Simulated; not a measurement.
# TiNi (Pm-3m): a series of runs

Runs on TiNi. Level: LDA. Tasks: single point, equation of state.

Everything below comes from runs of the program. Logs are shortened: lines on timing, memory, paths and dates and some standing lists are left out, and cuts for length are marked.

## 1. Starting point

The structure is cubic, space group Pm-3m (No. 221). The conventional cell has a = 2.988 Å, b = 2.988 Å, c = 2.988 Å, α = 90.00°, β = 90.00°, γ = 90.00°. Ni (site symmetry m-3m) is surrounded by 8 Ti at 2.59 Å. Around Ti (site symmetry m-3m) lie 8 Ni at 2.59 Å.

The cell comes from a database or a generator and needn't be the stable form of this composition.

## 2. Single point, LDA, collinear spin, ferromagnetic start, 12.54 Å³/atom (volume scaled by 0.94)

input.yaml reads:

```yaml
crystal:
  lattice:
    - [2.9270680729, 0.0, 0.0]
    - [0.0, 2.9270680729, 0.0]
    - [0.0, 0.0, 2.9270680729]
  atoms:
    - { symbol: Ni, position: [0.0, 0.0, 0.0], spin: 1.0 }
    - { symbol: Ti, position: [0.5, 0.5, 0.5], spin: 1.0 }
hamiltonian:
  xc: lda
  pseudopotentials: { kind: paw }
magnetization:
  spin_polarized: true
kpoints:
  mp_grid: { grid: [9, 9, 9] }
scf:
  occupations: { method: fermi_dirac, width: 0.05 }
output:
  forces: true
  stress: true
  eigenvalues: true
```

Potentials or basis: built-in PAW.

Launch:

```
> dft run input.yaml --threads 2 --pin off --max-ram 5632MiB --backend cpu --events-out ev --progress --plain --runs-dir out
```

Output:

```text
Warning: RAYON_NUM_THREADS=2 ignored (pool sized by the plan → 2); use --threads N
Engine: dft, aarch64-unknown-linux-gnu
Pseudopotentials: kind: paw
Pseudopotential: Ni, paw, valence charge 18, recommended cutoff 420 eV (normal), Ni.paw
Pseudopotential: Ti, paw, valence charge 12, recommended cutoff 420 eV (normal), Ti.paw
Functional definition: SPW92
  exchange = slater_x
  correlation = pw_c
Crystal: 2 atoms, lattice volume = 25.078 Å³
Basis set: ecut = 420 eV, 461 PW (Γ)
Bands: 20, of which v1, the nominal top of the filled ones, is band 15 counted from 1 (14 counted from 0)
Symmetry: 48 space group operations
Space group: Pm-3m (ITA 221), of the structure as read, at distance tolerance 2.9e-5 Å
Magnetic group: BNS 221.92 (UNI 1594), of the structure as read, at distance tolerance 2.9e-5 Å
k-points: 35 of 729
Non-local potential: Ni, projectors of the file, l = 0: 3, l = 1: 2, l = 2: 3, l = 3: 1
Non-local potential: Ti, projectors of the file, l = 0: 3, l = 1: 2, l = 2: 3, l = 3: 1
PAW form: soft (Blöchl's): semilocal exchange-correlation on the pseudo side does not see the compensation charge
PAW frozen core: Ni, regenerated for the run's functional, and the local potential with it (the file was generated under x = pbe(κ = 0.804, μ = 0.2195149727645171), c = pbe(β = 0.06672455060314922))
PAW frozen core: Ti, regenerated for the run's functional, and the local potential with it (the file was generated under x = pbe(κ = 0.804, μ = 0.2195149727645171), c = pbe(β = 0.06672455060314922))
PAW one-centre angular grid: Ni, 590 points (default); XC on 64 Gauss nodes
PAW one-centre angular grid: Ti, 590 points (default); XC on 64 Gauss nodes
Initial density: superposition of atomic densities (chi_scale 0.1, normalization cell)
Starting moments: Σ|m| = 2 μB on 2 of 2 sites
Initial wavefunctions: pseudopotential atomic-orbital guess
Functional: x = slater, c = lda
SCF iter   1: F=—  HF=-8224.324246 eV  |F-HF|=—  |Δ(HF+E_count)|=         —  Δρ=1.19e-1 (↑1.19e-1 ↓4.47e-2)  dr2=1.70e0  dr2_m=1.37e0  M=0.412 μB ∫|m|=0.413 μB  β_m=0.30  ethr=3.10e-3  ⟨swp⟩=3.6  Hψ=5265  notcnv=0
Mixer restart at iter 1: flushing history
preconditioner: auto → none  [metal: Δε(μ)=0.086 eV  Ē_g=5.566 eV  σ=0.050 eV  W_gap=0.40  n_scr=6 (ndim 8)  ℏωp=27.7 eV  f_vac=0.000  D(μ)=1.60/eV (n_scr^D=18)  sad-step TF]
SCF iter   2: F=—  HF=-8223.641438 eV  |F-HF|=—  |Δ(HF+E_count)|=   6.83e-1  Δρ=6.59e-2 (↑6.59e-2 ↓6.50e-2)  dr2=9.69e-1  dr2_m=8.24e-1  M=0.366 μB ∫|m|=0.366 μB  β_m=0.53  ethr=3.10e-3  ⟨swp⟩=2.4  Hψ=2635  notcnv=0
SCF iter   3: F=—  HF=-8224.245737 eV  |F-HF|=—  |Δ(HF+E_count)|=   6.04e-1  Δρ=6.44e-2 (↑6.44e-2 ↓3.10e-2)  dr2=1.10e0  dr2_m=2.84e-1  M=0.256 μB ∫|m|=0.257 μB  β_m=0.50  ethr=3.10e-3  ⟨swp⟩=3.7  Hψ=2947  notcnv=0
SCF iter   4: F=—  HF=-8224.348040 eV  |F-HF|=—  |Δ(HF+E_count)|=   1.02e-1  Δρ=1.84e-2 (↑1.75e-2 ↓1.84e-2)  dr2=1.05e-2  dr2_m=7.22e-2  M=0.144 μB ∫|m|=0.144 μB  β_m=0.58  ethr=3.10e-3  ⟨swp⟩=2.0  Hψ=2254  notcnv=0
SCF iter   5: F=—  HF=-8224.448325 eV  |F-HF|=—  |Δ(HF+E_count)|=   1.00e-1  Δρ=5.20e-3 (↑2.81e-3 ↓5.20e-3)  dr2=9.57e-3  dr2_m=6.23e-4  M=0.030 μB ∫|m|=0.030 μB  β_m=0.75  ethr=3.50e-5  ⟨swp⟩=2.2  Hψ=2383  notcnv=0
SCF iter   6: F=—  HF=-8224.444590 eV  |F-HF|=—  |Δ(HF+E_count)|=   3.74e-3  Δρ=1.46e-3 (↑1.46e-3 ↓4.73e-4)  dr2=5.24e-4  dr2_m=8.84e-5  M=0.007 μB ∫|m|=0.007 μB  β_m=0.70  ethr=3.19e-5  ⟨swp⟩=2.0  Hψ=2223  notcnv=0
SCF iter   7: F=—  HF=-8224.444653 eV  |F-HF|=—  |Δ(HF+E_count)|=   6.29e-5  Δρ=7.45e-4 (↑7.45e-4 ↓4.01e-4)  dr2=2.04e-4  dr2_m=9.85e-6  M=0.003 μB ∫|m|=0.003 μB  β_m=0.85  ethr=1.75e-6  ⟨swp⟩=2.1  Hψ=1920  notcnv=0
SCF iter   8: F=—  HF=-8224.444754 eV  |F-HF|=—  |Δ(HF+E_count)|=   1.01e-4  Δρ=1.32e-4 (↑1.29e-4 ↓1.32e-4)  dr2=1.45e-5  dr2_m=1.36e-7  M=0.001 μB ∫|m|=0.001 μB  β_m=0.93  ethr=6.79e-7  ⟨swp⟩=2.0  Hψ=1812  notcnv=0
SCF iter   9: F=—  HF=-8224.444760 eV  |F-HF|=—  |Δ(HF+E_count)|=   5.66e-6  Δρ=4.65e-5 (↑3.39e-5 ↓4.65e-5)  dr2=1.61e-6  dr2_m=1.94e-8  M=0.000 μB ∫|m|=0.000 μB  β_m=0.96  ethr=4.82e-8  ⟨swp⟩=2.0  Hψ=1847  notcnv=0
SCF iter  10: F=—  HF=-8224.444760 eV  |F-HF|=—  |Δ(HF+E_count)|=   2.77e-7  Δρ=5.18e-6 (↑3.11e-6 ↓5.18e-6)  dr2=7.28e-9  dr2_m=1.46e-9  M=0.000 μB ∫|m|=0.000 μB  β_m=0.93  ethr=5.35e-9  ⟨swp⟩=2.0  Hψ=1934  notcnv=0
SCF iter  11: F=—  HF=-8224.444760 eV  |F-HF|=—  |Δ(HF+E_count)|=   5.70e-9  Δρ=7.65e-6 (↑7.65e-6 ↓7.22e-6)  dr2=3.63e-8  dr2_m=3.88e-10  M=0.000 μB ∫|m|=0.000 μB  β_m=0.93  ethr=2.43e-11  ⟨swp⟩=2.0  Hψ=2493  notcnv=0
SCF iter  12: F=—  HF=-8224.444760 eV  |F-HF|=—  |Δ(HF+E_count)|=   3.84e-9  Δρ=1.29e-6 (↑1.11e-6 ↓1.29e-6)  dr2=9.23e-10  dr2_m=1.50e-11  M=0.000 μB ∫|m|=0.000 μB  β_m=0.93  ethr=2.43e-11  ⟨swp⟩=2.0  Hψ=2439  notcnv=0
SCF iter  13: F=-8224.444760 eV  HF=-8224.444760 eV  |F-HF|=3.82e-11  |Δ(HF+E_count)|=  3.64e-11  Δρ=2.48e-7 (↑2.34e-7 ↓2.48e-7)  dr2=4.21e-11  dr2_m=4.24e-13  M=0.000 μB ∫|m|=0.000 μB  ethr=3.08e-12  ⟨swp⟩=1.1  Hψ=3486  notcnv=0
SCF 1 converged in 13 iterations: F = -8224.444760 eV  dr2 = 4.21e-11
WARN: the starting moments were not kept: the SCF closed with an absolute magnetisation of 2.9e-6 μB, where they sum to 2 μB in size (2 sites). That is at most 0.1 of that sum. Measured as dr2_m measures the in/out step, that magnetisation stands 3.3e-12 eV from none, at or under the dr2_threshold of 1.0e-7 eV: it is no larger than a step whose dr2_m would equal this threshold. The system may hold no moment; this SCF shows only that its start led to no more than that. To try another start: raise the starting moments (crystal.atoms[].spin, magnetization.per_species, magnetization.initial_magnetization, or on a non-collinear deck that types none of these the spinor_matrix: blocks that start its atoms; where the total moment is fixed, keep their sum and leave initial_magnetization as it is; typed ones take the place of any that the run laid by itself, positive ones on a crystal's lanthanoids without a Hubbard term where scf.initial_density.shell_occupations: [] is typed) or, if the notice of its spin-set hold's release reads "site moments contracting" or "site moments show no strong build", lengthen the hold (scf.mixing.spin_hold: { on: { confirm: 4 } }). Each may lead to a state that holds a moment. A second SCF, from the converged charge density, with the starting moments and any scf.initial_density.shell_occupations laid on it anew, would have followed, and was not run: the deck does not ask for one (magnetization.retry_lost_moments is false, the default). To let it run, set magnetization.retry_lost_moments: true and run the deck again, where that key's refused combinations let it; where memory then withholds it, that run's warning says so.
SCF converged after 13 iterations
Magnetization: 0.0000 μB (15.0000 up, 15.0000 down)
Absolute magnetization: 0.0000 μB (∫|ρ↑−ρ↓|, with the PAW one-centre terms)
Spin contamination: 0.0000 ħ² per cell (⟨S²⟩ above its minimum at these occupations)
Per-site moments (μB) at R_I (Å): [(9.418995882169575e-7, 1.0456525652668265), (1.4363791947988622e-6, 1.0456525652668265)]
Free energy (F): -8224.444760 eV
Harris-Foulkes:  -8224.444760 eV  (|F-HF|=3.82e-11)
Internal energy: -8224.417456 eV  (E = F + TS)
E sigma→0 (E₀):  -8224.431108 eV
Entropy (-TS):   -0.027304 eV (-13.652 meV/atom)
Fermi energy:    17.398150 eV
--- Per-component energies (eV) ---
  E_band       = -415.603539
  E_kinetic    = 560.208406
  E_local      = -4446.533134  (includes V_loc(G=0)·N_el)
  E_nonlocal   = 647.660434
  E_hartree    = 1875.966911
  E_xc         = -183.511279
  E_vxc        = -234.105470  (∫ρ·V_xc dr)
  E_paw        = -2560.649609  (= ΣΔE_a)
  E_vpaw       = -694.767680  (= ΣTr[D̂ρ^β])
  E_aug_tail   = 0.000558  (compensation charges beyond the density's cutoff)
  E_ewald      = -4118.319814
  E_core_change = 0.760071  (= ΣΔE_core)
  E_smearing   = -0.027304  (= −TS)
  E_closure    = 0.000000  (closes the sum)
  Σ components = -8224.444760   (vs F -8224.444760, Δ=0.00e0)
--- Forces (eV/Å), atoms counted from 1 ---
  atom   1  Ni    -0.00000000     0.00000000    -0.00000000
  atom   2  Ti     0.00000000    -0.00000000     0.00000000
  max |Σ_I F_I| component: 5.52e-29 eV/Å
--- Stress (GPa, compression-positive) ---
        2.059377      -0.000000       0.000000
       -0.000000       2.059377      -0.000000
        0.000000      -0.000000       2.059377
  P = ⅓ Tr σ = 2.0594 GPa (20.594 kbar)
--- Band table (eV; the first three rows and the last of 70) ---
  k-point 0 ↑: bands = ["-85.4993", "-46.3160", "-46.3160", "-46.3160", "-39.0559", "-15.4493", "-15.4493", "-15.4493", "9.2895", "13.1023", "13.1023", "15.1956", "15.1956", "15.1956", "17.8464", "17.8464", "20.2043", "20.2043", "20.2043", "26.4556"]
  k-point 1 ↑: bands = ["-85.4992", "-46.3185", "-46.3158", "-46.3158", "-39.0505", "-15.4952", "-15.4461", "-15.4461", "9.5449", "13.2070", "13.2155", "15.1786", "15.1786", "15.2322", "17.7328", "17.8901", "19.8593", "19.8593", "20.1590", "25.3546"]
  k-point 2 ↑: bands = ["-85.4988", "-46.3249", "-46.3153", "-46.3153", "-39.0368", "-15.6100", "-15.4378", "-15.4378", "10.2760", "13.4867", "13.5021", "15.1408", "15.1408", "15.3283", "17.4126", "17.9132", "19.1379", "19.1379", "20.0411", "23.4003"]
  k-point 34 ↓: bands = ["-85.4960", "-46.3310", "-46.3310", "-46.3310", "-38.9371", "-15.7245", "-15.7242", "-15.7242", "14.2117", "14.3276", "14.3276", "14.9625", "14.9730", "14.9730", "16.1591", "16.1591", "20.5836", "20.5836", "24.0792", "24.6319"]
```

Run time: 2.2 s. Hardware: 2 threads of Arm Neoverse V1, shared host; peak memory 0.33 GiB.

Results:

```yaml
Free_energy: -8224.4448 eV
Pressure: 2.1 GPa
Band_gap_on_the_k_mesh: none (metal or under the smearing width)
Net_moment: 0.00 μB per cell
Absolute_moment: 0.00 μB per cell
```

Caveat: the PAW data sets come from PBE, with cores solved anew for the run's functional, which leaves a small shift of forces and pressure; the starting moments weren't kept.

## 3. Single point, LDA, collinear spin, ferromagnetic start, 12.81 Å³/atom (volume scaled by 0.96)

Edit input.yaml of step 2 so:

```diff
@@ -2,5 +2,5 @@
   lattice:
-    - [2.9270680729, 0.0, 0.0]
-    - [0.0, 2.9270680729, 0.0]
-    - [0.0, 0.0, 2.9270680729]
+    - [2.9476819075, 0.0, 0.0]
+    - [0.0, 2.9476819075, 0.0]
+    - [0.0, 0.0, 2.9476819075]
   atoms:
```

Potentials or basis: built-in PAW.

Launch:

```
> dft run input.yaml --threads 2 --pin off --max-ram 5632MiB --backend cpu --events-out ev --progress --plain --runs-dir out
```

It took 2.2 s on 2 threads of Arm Neoverse V1, shared host; peak memory 0.33 GiB.

The run converged. Its results:

```yaml
Free_energy: -8224.4448 eV
Pressure: -1.9 GPa
Band_gap_on_the_k_mesh: none (metal or under the smearing width)
Net_moment: 0.00 μB per cell
Absolute_moment: 0.00 μB per cell
```

Caveat: the PAW data sets come from PBE, with cores solved anew for the run's functional, which leaves a small shift of forces and pressure; the starting moments weren't kept.

## 4. Single point, LDA, collinear spin, ferromagnetic start, 13.07 Å³/atom (volume scaled by 0.98)

Edit input.yaml of step 3 so:

```diff
@@ -2,5 +2,5 @@
   lattice:
-    - [2.9476819075, 0.0, 0.0]
-    - [0.0, 2.9476819075, 0.0]
-    - [0.0, 0.0, 2.9476819075]
+    - [2.9680113906, 0.0, 0.0]
+    - [0.0, 2.9680113906, 0.0]
+    - [0.0, 0.0, 2.9680113906]
   atoms:
@@ -21 +21,5 @@
   eigenvalues: true
+  write_density: true
+  write_potential: true
+  elf: true
+  volumetric_format: npy
```

Launch:

```
> dft run input.yaml --threads 2 --pin off --max-ram 5632MiB --backend cpu --events-out ev --progress --plain --runs-dir out
```

Wall time 2.5 s (2 threads of Arm Neoverse V1, shared host); peak memory 0.34 GiB.

The run converged. Its results:

```
Free energy            : -8224.4323 eV
Pressure               : -5.5 GPa
Band gap on the k mesh : none (metal or under the smearing width)
Net moment             : 0.00 μB per cell
Absolute moment        : 0.00 μB per cell
```

Caveat: the PAW data sets come from PBE, with cores solved anew for the run's functional, which leaves a small shift of forces and pressure; the starting moments weren't kept.

## 5. Single point, LDA, collinear spin, ferromagnetic start, 13.34 Å³/atom

Edit input.yaml of step 4 so:

```diff
@@ -2,5 +2,5 @@
   lattice:
-    - [2.9680113906, 0.0, 0.0]
-    - [0.0, 2.9680113906, 0.0]
-    - [0.0, 0.0, 2.9680113906]
+    - [2.98806613, 0.0, 0.0]
+    - [0.0, 2.98806613, 0.0]
+    - [0.0, 0.0, 2.98806613]
   atoms:
@@ -21,5 +21 @@
   eigenvalues: true
-  write_density: true
-  write_potential: true
-  elf: true
-  volumetric_format: npy
```

Launch:

```
> dft run input.yaml --threads 2 --pin off --max-ram 5632MiB --backend cpu --events-out ev --progress --plain --runs-dir out
```

Run time: 2.1 s. Hardware: 2 threads of Arm Neoverse V1, shared host; peak memory 0.33 GiB.

It converged, with:

- Free energy: -8224.4084 eV
- Pressure: -8.7 GPa
- Band gap on the k mesh: none (metal or under the smearing width)
- Net moment: 0.00 μB per cell
- Absolute moment: 0.00 μB per cell

Caveat: the PAW data sets come from PBE, with cores solved anew for the run's functional, which leaves a small shift of forces and pressure; the starting moments weren't kept.

## 6. Single point, LDA, collinear spin, ferromagnetic start, 13.61 Å³/atom (volume scaled by 1.02)

Edit input.yaml of step 5 so:

```diff
@@ -2,5 +2,5 @@
   lattice:
-    - [2.98806613, 0.0, 0.0]
-    - [0.0, 2.98806613, 0.0]
-    - [0.0, 0.0, 2.98806613]
+    - [3.0078552241, 0.0, 0.0]
+    - [0.0, 3.0078552241, 0.0]
+    - [0.0, 0.0, 3.0078552241]
   atoms:
```

Potentials or basis: built-in PAW.

Launch:

```
> dft run input.yaml --threads 2 --pin off --max-ram 5632MiB --backend cpu --events-out ev --progress --plain --runs-dir out
```

Wall time 2.5 s (2 threads of Arm Neoverse V1, shared host); peak memory 0.33 GiB.

It converged, with:

| Item | Value |
| --- | --- |
| Free energy | -8224.3745 eV |
| Pressure | -11.6 GPa |
| Band gap on the k mesh | none (metal or under the smearing width) |
| Net moment | 0.00 μB per cell |
| Absolute moment | 0.00 μB per cell |

Caveat: the PAW data sets come from PBE, with cores solved anew for the run's functional, which leaves a small shift of forces and pressure; the starting moments weren't kept.

## 7. Single point, LDA, collinear spin, ferromagnetic start, 13.87 Å³/atom (volume scaled by 1.04)

Edit input.yaml of step 6 so:

```diff
@@ -2,5 +2,5 @@
   lattice:
-    - [3.0078552241, 0.0, 0.0]
-    - [0.0, 3.0078552241, 0.0]
-    - [0.0, 0.0, 3.0078552241]
+    - [3.0273872988, 0.0, 0.0]
+    - [0.0, 3.0273872988, 0.0]
+    - [0.0, 0.0, 3.0273872988]
   atoms:
@@ -21 +21,5 @@
   eigenvalues: true
+  write_density: true
+  write_potential: true
+  elf: true
+  volumetric_format: npy
```

Launch:

```
> dft run input.yaml --threads 2 --pin off --max-ram 5632MiB --backend cpu --events-out ev --progress --plain --runs-dir out
```

Wall time 3.2 s (2 threads of Arm Neoverse V1, shared host); peak memory 0.34 GiB.

The run converged. Its results:

```
Free energy            : -8224.3315 eV
Pressure               : -14.2 GPa
Band gap on the k mesh : none (metal or under the smearing width)
Net moment             : 0.00 μB per cell
Absolute moment        : 0.00 μB per cell
```

Caveat: the PAW data sets come from PBE, with cores solved anew for the run's functional, which leaves a small shift of forces and pressure; the starting moments weren't kept.

## 8. Single point, LDA, collinear spin, ferromagnetic start, 14.14 Å³/atom (volume scaled by 1.06)

Edit input.yaml of step 7 so:

```diff
@@ -2,5 +2,5 @@
   lattice:
-    - [3.0273872988, 0.0, 0.0]
-    - [0.0, 3.0273872988, 0.0]
-    - [0.0, 0.0, 3.0273872988]
+    - [3.0466705404, 0.0, 0.0]
+    - [0.0, 3.0466705404, 0.0]
+    - [0.0, 0.0, 3.0466705404]
   atoms:
@@ -21,5 +21 @@
   eigenvalues: true
-  write_density: true
-  write_potential: true
-  elf: true
-  volumetric_format: npy
```

Launch:

```
> dft run input.yaml --threads 2 --pin off --max-ram 5632MiB --backend cpu --events-out ev --progress --plain --runs-dir out
```

Wall time 2.7 s (2 threads of Arm Neoverse V1, shared host); peak memory 0.34 GiB.

The run converged. Its results:

* Free energy: -8224.2804 eV
* Pressure: -16.5 GPa
* Band gap on the k mesh: none (metal or under the smearing width)
* Net moment: 0.00 μB per cell
* Absolute moment: 0.00 μB per cell

Caveat: the PAW data sets come from PBE, with cores solved anew for the run's functional, which leaves a small shift of forces and pressure; the starting moments weren't kept.

## 9. Equation of state, LDA, collinear spin, ferromagnetic start

Potentials or basis: built-in PAW.

This step only gathers the single runs of the series.

Results:

```yaml
Equilibrium_volume: 12.67 Å³/atom
Bulk_modulus: 190 GPa
Pressure_derivative_of_the_bulk_modulus: 4.3
```

Energy against volume, from the lowest point:
```csv
volume (Å³/atom),energy (meV/atom)
12.539,0.04
12.806,0.00
13.073,6.28
13.340,18.20
13.606,35.17
13.873,56.67
14.140,82.23
```
